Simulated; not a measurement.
CdNi3N:

```
Cd Ni N
1.0
     3.84830    0.00000    0.00000
     0.00000    3.84830    0.00000
     0.00000    0.00000    3.84830
Cd Ni N
1 3 1
Direct
  0.00000 0.00000 0.00000
  0.50000 0.50000 0.00000
  0.50000 0.00000 0.50000
  0.00000 0.50000 0.50000
  0.50000 0.50000 0.50000
```

* Program: an electronic-structure code
* Task: single point
* Functional: PBE
* Potentials or basis: all-electron LAPW, scalar-relativistic
* Cutoff: 432 eV (chosen from the basis error)
* Basis error allowed: 0.001 eV/atom
* k mesh: 7 × 7 × 7
* Occupations: fermi-dirac, width 0.05 eV
* Spin: collinear spin, ferromagnetic start
* Starting moments: [0.0, 1.0, 1.0, 1.0, 0.0] μB

On this cell: pressure 1.2 GPa; largest force zero by symmetry; net moment 0.00 μB per cell; band gap on the k mesh none (metal or under the smearing width).

The same run follows on a disturbed copy (atoms moved at random, drawn with an rms of 0.05 Å):

```
Cd Ni N
1.0
     3.84830    0.00000    0.00000
     0.00000    3.84830    0.00000
     0.00000    0.00000    3.84830
Cd Ni N
1 3 1
Direct
  0.99119 0.00636 0.00856
  0.50120 0.50912 0.00479
  0.51108 0.98698 0.49013
  0.99337 0.49803 0.50742
  0.50727 0.50273 0.50098
```

Task: What changes?

Result: The energy (extrapolated to zero smearing) moves by +14.8 meV/atom; pressure 2.1 GPa; largest force 0.966 eV/Å; net moment 0.00 μB per cell; band gap on the k mesh none (metal or under the smearing width).

Forces in eV/Å, atoms in the order of the input:
```
Cd   0.466 -0.049 -0.293
Ni  -0.184 -0.245 -0.235
Ni  -0.429  0.762  0.408
Ni   0.673  0.028 -0.019
N   -0.526 -0.497  0.140
```

Stress tensor (GPa, compression positive):
```
 2.13 -0.01 -0.29
-0.01  2.37  0.10
-0.29  0.10  1.78
```

Caveats: the starting moments weren't kept.

Of two timed runs behind this (PBE single point; inputs of 5 atoms), the shorter needed 47 s of wall time and the longer 11 min, on 4 threads of Intel Xeon at 2.5 GHz (Skylake/Cascade Lake). Launch command: `dft run input.yaml --threads 4 --pin off --max-ram 14336MiB --backend cpu --events-out ev --progress --plain --runs-dir out`. The hosts were shared with other jobs. The program was a development build.
